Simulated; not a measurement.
# AgI: the effect of functional

Crystal: AgI.

```
CELL_PARAMETERS angstrom
0.00000 3.17043 3.17043
3.17043 0.00000 3.17043
3.17043 3.17043 0.00000
ATOMIC_POSITIONS crystal
I 0.75000 0.75000 0.75000
Ag 0.00000 0.00000 0.00000
```

Measurements of this composition are mostly on another form, of space group No. 229.

The cell isn't the ideal one: volume scaled by 0.94.

Alike in all runs:

* Program: an electronic-structure code
* Task: single point
* Potentials or basis: built-in PAW
* k mesh: 7 × 7 × 7
* Occupations: fermi-dirac, width 0.05 eV
* Spin: no spin polarisation

```csv
functional,cutoff,gap on the mesh (eV),pressure (GPa)
LDA,420 eV (not typed: the program's choice for these potentials),1.06,0.1
PBE,420 eV (not typed: the program's choice for these potentials),1.34,4.9
PBEsol,420 eV (not typed: the program's choice for these potentials),1.19,2.0
r2SCAN,500 eV (not typed: the program's choice for these potentials),?,?
```

Question: What does the run with functional r2SCAN give?

Answer: gap on the mesh 1.83 eV; pressure 4.3 GPa.

Caveats: odd divisions of the mesh miss points on the zone boundary, where band edges often lie, so the gap on the mesh can be too wide; spin-orbit coupling is left out, which moves the levels of the heavy elements; the PAW data sets come from PBE, with cores solved anew for the run's functional, which leaves a small shift of forces and pressure (some runs).

Wall-clock times with 2 atoms in the input: PBEsol single point, 4.7 s; LDA single point, 5.1 s; PBE single point, 6.8 s; r2SCAN single point, 14 s. They ran on 2 threads of Intel Xeon at 2.5 GHz (Skylake/Cascade Lake). The times give a sense of scale, and aren't a controlled comparison. The hosts were shared, and the program was a development build.
